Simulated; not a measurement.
**KTaF₆ — ⁴¹K NMR of the central transition**

Cell: a computed structure from the Materials Project (it need not be an observed phase).

Space group P-4c2 (No. 116); a = 5.2320, c = 9.6523 Å.

| site | Wyckoff | site symmetry | x | y | z |
| --- | --- | --- | --- | --- | --- |
| K | 2c | -4.. | 0.0000 | 0.0000 | 0.0000 |
| Ta | 2b | 2.22 | 0.5000 | 0.5000 | 0.2500 |
| F5 | 4e | ..2 | 0.2405 | 0.2405 | 0.2500 |
| F9 | 8j | 1 | 0.3154 | 0.6823 | 0.1109 |

One atom of each set is listed.

Method: Kohn–Sham DFT, r2SCAN, plane waves and PAW, scalar-relativistic, 500 eV cutoff, Γ-centred 4×4×2 k-points, Fermi–Dirac smearing 0.02 eV.

⁴¹K has I = 3/2 and Q = 73.40 mb (Pyykkö 2018); at 9.4 T its Larmor frequency is ν₀ = 10.3 MHz. Only the quadrupole interaction is simulated: positions count from each site's isotropic chemical shift, and J coupling is left out, as are shift anisotropy and dipolar coupling, which fast spinning averages.

Task: Simulate the second-order pattern (fast magic-angle spinning, Gaussian broadening 0.2 kHz) of site K (8 F at 2.58–3.00 Å).

Result: The calculation gives C_Q = 1.27 MHz and η = 0.00, so ν_Q = 0.637 MHz and the centre of gravity lies at -385 ppm (-3.95 kHz).

(offset (kHz), height): (-10.269, 0), (-9.967, 1), (-9.665, 4), (-9.362, 4), (-9.060, 4), (-8.757, 4), (-8.455, 4), (-8.153, 4), (-7.850, 5), (-7.548, 5), (-7.245, 5), (-6.943, 5), (-6.640, 5), (-6.338, 22), (-6.036, 76), (-5.733, 45), (-5.431, 37), (-5.128, 33), (-4.826, 31), (-4.524, 30), (-4.221, 29), (-3.919, 29), (-3.616, 29), (-3.314, 31), (-3.012, 32), (-2.709, 34), (-2.407, 38), (-2.104, 45), (-1.802, 59), (-1.500, 100), (-1.197, 11), (-0.895, 0)

An axis of threefold or higher order runs through K, so V_zz lies along it and η is zero.

Hardware: 1 thread of Arm Neoverse V2 (aarch64; 8 cores open to the job, memory cap 2.5 GiB, no GPU), a shared host with a load of 0.5 a core. Wall time 46 s, CPU time 47 s, peak memory 0.96 GiB.
